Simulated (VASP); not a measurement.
# K2Se (Fm-3m) in VASP: a series of runs

Runs on K2Se. Level: PBE. Tasks: single point, relaxation of cell and atoms.

Program: VASP 6.6.1. These are calculated values, not measurements. Logs are shortened: lines on timing, memory, paths and dates and some standing lists are left out, and cuts for length are marked.

### Step 1. Starting point

It takes space group Fm-3m (No. 225, cubic). Conventional cell: a = 7.745 Å, b = 7.745 Å, c = 7.745 Å, α = 90.00°, β = 90.00°, γ = 90.00°. K (site symmetry -43m) has 4 Se at 3.35 Å as nearest neighbours. Se (site symmetry m-3m) is surrounded by 8 K at 3.35 Å.

### Step 2. Single point, PBE

The input, INCAR:

```
PREC     = Accurate       # precision mode
ENCUT    = 520            # plane-wave cutoff, eV
EDIFF    = 1E-6           # SCF threshold, eV
ISMEAR   = 0              # smearing method
SIGMA    = 0.02           # smearing width, eV
LREAL    = False          # projectors in reciprocal space
LASPH    = True           # aspherical terms in the spheres
NELM     = 60             # most SCF steps
ALGO     = Normal         # electronic algorithm
ISIF     = 2              # what is computed and relaxed
LWAVE    = False          # write WAVECAR
LCHARG   = False          # write CHGCAR
GGA      = PE             # functional
NBANDS   = 19             # bands
```

The input, KPOINTS:

```
regular mesh
0
Gamma
  6 6 6
```

The input, POSCAR:

```
K2Se
1.0
    0.0000000000      3.8724769918      3.8724769918
    3.8724769918      0.0000000000      3.8724769918
    3.8724769918      3.8724769918      0.0000000000
K Se
2 1
Direct
    0.2500000000      0.2500000000      0.2500000000
    0.7500000000      0.7500000000      0.7500000000
    0.0000000000      0.0000000000      0.0000000000
```

Potentials or basis: VASP PAW PBE potentials, release 64 (K_sv, Se).

On the command line:

```sh
$ cat potpaw_PBE.64/K_sv/POTCAR potpaw_PBE.64/Se/POTCAR > POTCAR
$ mpirun -np 1 vasp_std > vasp.out
```

OUTCAR:

```text
PREC = Accurate
   ENCUT = 520
   EDIFF = 1E-6
   ISMEAR = 0
   LREAL = False
   LASPH = True
   NELM = 60
   ISIF = 2
   GGA = PE

 ion  position               nearest neighbor table
   1  0.250  0.250  0.250-
   2  0.750  0.750  0.750-
   3  0.000  0.000  0.000-

  LATTYP: Found a face centered cubic cell.
 ALAT       =     7.7449539836

  Lattice vectors:

 A1 = (   0.0000000000,   3.8724769918,   3.8724769918)
 A2 = (   3.8724769918,   0.0000000000,   3.8724769918)
 A3 = (   3.8724769918,   3.8724769918,   0.0000000000)

Analysis of symmetry for initial positions (statically):
=====================================================================
 Subroutine PRICEL returns:
 Original cell was already a primitive cell.

 Routine SETGRP: Setting up the symmetry group for a
 face centered cubic supercell.

 Subroutine GETGRP returns: Found 48 space group operations
 (whereof 48 operations were pure point group operations)
 out of a pool of 48 trial point group operations.

The static configuration has the point symmetry O_h .

Analysis of symmetry for dynamics (positions and initial velocities):
=====================================================================
 Subroutine PRICEL returns:
 Original cell was already a primitive cell.

 Routine SETGRP: Setting up the symmetry group for a
 face centered cubic supercell.

 Subroutine GETGRP returns: Found 48 space group operations
 (whereof 48 operations were pure point group operations)
 out of a pool of 48 trial point group operations.

The dynamic configuration has the point symmetry O_h .

 Subroutine INISYM returns: Found 48 space group operations
 (whereof 48 operations are pure point group operations),
 and found     1 'primitive' translations

----------------------------------------------------------------------------------------

                                     Primitive cell

  volume of cell :     116.1439

  direct lattice vectors                    reciprocal lattice vectors
     0.000000000  3.872476992  3.872476992    -0.129116326  0.129116326  0.129116326
     3.872476992  0.000000000  3.872476992     0.129116326 -0.129116326  0.129116326
     3.872476992  3.872476992  0.000000000     0.129116326  0.129116326 -0.129116326

  length of vectors
     5.476509482  5.476509482  5.476509482     0.223636036  0.223636036  0.223636036

  position of ions in fractional coordinates (direct lattice)
     0.250000000  0.250000000  0.250000000
     0.750000000  0.750000000  0.750000000
     0.000000000  0.000000000  0.000000000

  ion indices of the primitive-cell ions
   primitive index   ion index
                 1           1
                 2           2
                 3           3

----------------------------------------------------------------------------------------

 KPOINTS: regular mesh

Automatic generation of k-mesh.
 Grid dimensions read from file:
 generate k-points for:    6    6    6

 Generating k-lattice:

  Cartesian coordinates                     Fractional coordinates (reciprocal lattice)
    -0.021519388  0.021519388  0.021519388     0.166666667  0.000000000  0.000000000
     0.021519388 -0.021519388  0.021519388     0.000000000  0.166666667  0.000000000
     0.021519388  0.021519388 -0.021519388     0.000000000  0.000000000  0.166666667

  Length of vectors
     0.037272673  0.037272673  0.037272673

  Shift w.r.t. Gamma in fractional coordinates (k-lattice)
     0.000000000  0.000000000  0.000000000

 Subroutine IBZKPT returns following result:
 ===========================================

 Found     16 irreducible k-points:

 Following reciprocal coordinates:
            Coordinates               Weight
  0.000000  0.000000  0.000000      1.000000
  0.166667  0.000000  0.000000      8.000000
  0.333333  0.000000  0.000000      8.000000
  0.500000  0.000000  0.000000      4.000000
  0.166667  0.166667  0.000000      6.000000
  0.333333  0.166667  0.000000     24.000000
[... 8 lines left out ...]
 -0.333333  0.333333  0.166667     24.000000
 -0.333333  0.500000  0.166667     12.000000
   k-points           NKPTS =     16   k-points in BZ     NKDIM =     16   number of bands    NBANDS=     19
   number of dos      NEDOS =    301   number of ions     NIONS =      3
   total plane-waves  NPLWV =  74088
   dimension x,y,z NGX =    42 NGY =   42 NGZ =   42
   dimension x,y,z NGXF=    84 NGYF=   84 NGZF=   84
   ions per type =               2   1
   NGX,Y,Z   is equivalent  to a cutoff of  12.75, 12.75, 12.75 a.u.
   NGXF,Y,Z  is equivalent  to a cutoff of  25.50, 25.50, 25.50 a.u.
 SYSTEM =  unknown system
   PREC   = accura    normal or accurate (medium, high low for compatibility)
   ISTART =      0    job   : 0-new  1-cont  2-samecut
   ICHARG =      2    charge: 1-file 2-atom 10-const
   ISPIN  =      1    spin polarized calculation?
   LNONCOLLINEAR =      F non collinear calculations
   LSORBIT =      F    spin-orbit coupling
   LASPH  =      T    aspherical Exc in radial PAW
   ENCUT  =  520.0 eV  38.22 Ry    6.18 a.u.  10.18 10.18 10.18*2*pi/ulx,y,z
   NELM   =     60;   NELMIN=  2; NELMDL= -5     # of ELM steps
   EDIFF  = 0.1E-05   stopping-criterion for ELM
   LREAL  =      F    real-space projection
   EDIFFG = 0.1E-04   stopping-criterion for IOM
   NSW    =      0    number of steps for IOM
   IBRION =     -1    ionic relax: 0-MD 1-quasi-New 2-CG
   NFREE  =      0    steps in history (QN), initial steepest desc. (CG)
   ISIF   =      2    stress and relaxation
   ISYM   =      2    0-nonsym 1-usesym 2-fastsym
   POTIM  = 0.5000    time-step for ionic-motion
   TEBEG  =    0.0;   TEEND  =   0.0 temperature during run
   PSTRESS=    0.0 pullay stress
   NELECT =      24.0000    total number of electrons
   NUPDOWN=      -1.0000    fix difference up-down
   EMIN   =  10.00;   EMAX   =-10.00  energy-range for DOS
   EFERMI =   0.00;   METHOD = LEGACY
   ISMEAR =     0;   SIGMA  =   0.02  broadening in eV -4-tet -1-fermi 0-gaus
   EFERMI_NEDOS =   21; number of points for ismear=-14 and -15
   IALGO  =     38    algorithm
   IMIX   =      4    mixing-type and parameters
     AMIX     =   0.40;   BMIX     =  1.00
     AMIX_MAG =   1.60;   BMIX_MAG =  1.00
  volume/ion in A,a.u.               =      38.71       261.26
  Fermi-wavevector in a.u.,A,eV,Ry     =   0.967861  1.828992 12.745329  0.936755
  Thomas-Fermi vector in A             =   2.097782
   LORBIT       =      0    0 simple, 1 ext, 2 COOP (PROOUT), +10 PAW based schemes
   GGA     = PE    functional components
   LHFCALC =     F    Hartree Fock is set to
   AEXX    =    0.0000 exact exchange contribution
   IVDW    =     0    specifies the selected vdW correction
   LEPSILON=     F    determine dielectric tensor
   LRPA    =     F    only Hartree local field effects (RPA)
 non-spin polarized calculation
 Gauss-broadening in eV      SIGMA  =   0.02
  energy-cutoff  :      520.00
  volume of cell :      116.14
 maximum number of plane-waves:      3143
 NGX is ok and might be reduce to    42
   NGX = 21   NGY = 21   NGZ = 21

 number of electron      23.9999996 magnetization

 Free energy of the ion-electron system (eV)
  ---------------------------------------------------
  ext. energy  EPLUGINS =         0.00000000
  ---------------------------------------------------
  free energy    TOTEN  =        -8.91744219 eV

  energy without entropy =       -8.91744219  energy(sigma->0) =       -8.91744219

 E-fermi :  -0.6314     XC(G=0):  -7.0492

 val. band max:       -0.7166717164   @ k =   0.5000   0.5000   0.0000
 cond. band min:       1.3766309567   @ k =   0.0000   0.0000   0.0000
 fundamental gap:      2.0933026731
 Fermi energy:        -0.6313738082

 k-point     1 :       0.0000    0.0000    0.0000
  band No.  band energies     occupation
      1     -30.1105      2.00000
      2     -30.0618      2.00000
      3     -13.6784      2.00000
      4     -13.6784      2.00000
      5     -13.6784      2.00000
      6     -13.5139      2.00000
[... 11 lines left out ...]
     18       6.5303      0.00000
     19       6.9060      0.00000

 k-point     2 :       0.1667    0.0000    0.0000
  band No.  band energies     occupation
      1     -30.1071      2.00000
      2     -30.0650      2.00000
      3     -13.6739      2.00000
      4     -13.6687      2.00000
      5     -13.6687      2.00000
      6     -13.5426      2.00000
[... 11 lines left out ...]
     18       6.6408      0.00000
     19       6.6411      0.00000

 k-point     3 :       0.3333    0.0000    0.0000
  band No.  band energies     occupation
      1     -30.0979      2.00000
      2     -30.0736      2.00000
      3     -13.6688      2.00000
      4     -13.6410      2.00000
      5     -13.6410      2.00000
      6     -13.5937      2.00000
[... 11 lines left out ...]
     18       6.5248      0.00000
     19       6.5248      0.00000

 k-point     4 :       0.5000    0.0000    0.0000
  band No.  band energies     occupation
      1     -30.0857      2.00000
      2     -30.0856      2.00000
      3     -13.6719      2.00000
      4     -13.6124      2.00000
      5     -13.6045      2.00000
      6     -13.6045      2.00000
[... 11 lines left out ...]
     18       6.5438      0.00000
     19       6.6245      0.00000

 k-point     5 :       0.1667    0.1667    0.0000
  band No.  band energies     occupation
      1     -30.1063      2.00000
      2     -30.0657      2.00000
      3     -13.6888      2.00000
      4     -13.6888      2.00000
      5     -13.6268      2.00000
      6     -13.5947      2.00000
[... 11 lines left out ...]
     18       6.4674      0.00000
     19       6.4674      0.00000
[... 158 lines left out ...]
      2     -30.0773      2.00000
      3     -13.8195      2.00000
      4     -13.7192      2.00000
      5     -13.7192      2.00000
      6     -13.4888      2.00000
[... 11 lines left out ...]
     18       6.4235      0.00000
     19       6.4235      0.00000

 k-point    14 :       0.5000    0.3333    0.1667
  band No.  band energies     occupation
      1     -30.0937      2.00000
      2     -30.0775      2.00000
      3     -13.7534      2.00000
      4     -13.7054      2.00000
      5     -13.6541      2.00000
      6     -13.5575      2.00000
[... 11 lines left out ...]
     18       6.4209      0.00000
     19       6.9089      0.00000

 k-point    15 :      -0.3333    0.3333    0.1667
  band No.  band energies     occupation
      1     -30.0855      2.00000
      2     -30.0855      2.00000
      3     -13.7803      2.00000
      4     -13.7182      2.00000
      5     -13.6079      2.00000
      6     -13.6061      2.00000
[... 11 lines left out ...]
     18       6.2212      0.00000
     19       6.8493      0.00000

 k-point    16 :      -0.3333    0.5000    0.1667
  band No.  band energies     occupation
      1     -30.0895      2.00000
      2     -30.0814      2.00000
      3     -13.8080      2.00000
      4     -13.7313      2.00000
      5     -13.6629      2.00000
      6     -13.5478      2.00000
[... 11 lines left out ...]
     18       6.3870      0.00000
     19       6.4827      0.00000

------------------------ aborting loop because EDIFF is reached ----------------------------------------

  FORCE on cell =-STRESS in cart. coord.  units (eV):
  Direction    XX          YY          ZZ          XY          YZ          ZX
  --------------------------------------------------------------------------------------
  -------------------------------------------------------------------------------------
  Total        0.0335343      0.0335343      0.0335343      0.0000000      0.0000000     -0.0000000
  in kB        0.4625969      0.4625969      0.4625969      0.0000000      0.0000000     -0.0000000
  external PRESSURE =       0.4625969 kB  Pullay stress =       0.0000000 kB

 VOLUME and BASIS-vectors are now :
 -----------------------------------------------------------------------------
  energy-cutoff  :      520.00
  volume of cell :      116.14
      direct lattice vectors                 reciprocal lattice vectors
     0.000000000  3.872476992  3.872476992    -0.129116326  0.129116326  0.129116326
     3.872476992  0.000000000  3.872476992     0.129116326 -0.129116326  0.129116326
     3.872476992  3.872476992  0.000000000     0.129116326  0.129116326 -0.129116326

 POSITION                                       TOTAL-FORCE (eV/Angst)
 -----------------------------------------------------------------------------------
      1.93624      1.93624      1.93624         0.000000      0.000000      0.000000
      5.80872      5.80872      5.80872        -0.000000     -0.000000     -0.000000
      0.00000      0.00000      0.00000         0.000000      0.000000      0.000000
 -----------------------------------------------------------------------------------
    total drift:                               -0.000000     -0.000000     -0.000000

  FREE ENERGIE OF THE ION-ELECTRON SYSTEM (eV)
  ---------------------------------------------------
  free  energy   TOTEN  =        -8.9174421873 eV

  energy  without entropy=       -8.9174421873  energy(sigma->0) =       -8.91744219
```

Wall time 25 s (1 thread of Intel Xeon 6975P-C (Granite Rapids), shared host); peak memory 0.26 GiB.

What came out:

* Free energy: -8.9174 eV
* Pressure: 0.0 GPa
* Band gap on the k mesh: 2.09 eV, indirect (least direct gap 2.21 eV)

A k mesh can miss the band edges. Expect the measured gap to be larger: semilocal functionals such as PBE lack the derivative discontinuity.

(Continued in part 2 of 2.)
